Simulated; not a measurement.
Runs of the program on AgCl (Chlorargyrite). It takes space group Fm-3m (No. 225, cubic). Conventional cell: a = 5.470 Å, b = 5.470 Å, c = 5.470 Å, α = 90.00°, β = 90.00°, γ = 90.00°. Ag (site symmetry m-3m) is surrounded by 6 Cl at 2.73 Å. Cl (site symmetry m-3m) has 6 Ag at 2.73 Å as nearest neighbours.

```tsv
task	level	potentials or basis	k mesh	cutoff (eV)	basis error allowed	gap on the mesh (eV)	pressure (GPa)	V0 of scaled cells (Å³/atom)	B0 (GPa)
single point	PBE	all-electron PAW datasets made for the crystal	6 × 6 × 6	260	-	0.91	3.9	-	-
equation of state	r2SCAN	all-electron LAPW, scalar-relativistic	8 × 8 × 8	-	0.001 eV/atom	-	-	21.32	50
band structure	PBEsol	all-electron LAPW, scalar-relativistic	8 × 8 × 8	217	0.001 eV/atom	0.73	-0.7	-	-
band structure	LDA	all-electron LAPW, scalar-relativistic	8 × 8 × 8	217	0.001 eV/atom	0.61	(b)	-	-
single point	HSE06	all-electron PAW datasets made for the crystal	6 × 6 × 6	290	-	2.40	3.7	-	-
single point	PBE0	all-electron PAW datasets made for the crystal	6 × 6 × 6	290	-	3.10	3.6	-	-
equation of state	PBEsol	all-electron LAPW, scalar-relativistic	8 × 8 × 8	-	0.001 eV/atom	-	-	20.21	(a)
```

Alike in all rows: no spin polarisation; cell as given; smearing fermi-dirac 0.05 eV.

Q: Fill in the values left out.

A: (a) 57; (b) -3.8.

A k mesh can miss the band edges, and the runs leave out spin-orbit coupling on Ag.

The runs don't all hold the same shells in valence.

Wall times with 2 atoms in the input: PBE single point, 5.6 s; LDA band structure, 12 s; PBEsol band structure, 13 s; PBEsol equation of state, 88 s; r2SCAN equation of state, 1.9 min; PBE0 single point, 7.2 min; HSE06 single point, 7.7 min. They ran on one thread of AMD EPYC 7R43 (Zen 3). The times give a sense of scale, and aren't a controlled comparison. The hosts were shared, so the times are rough. The program was a development build.
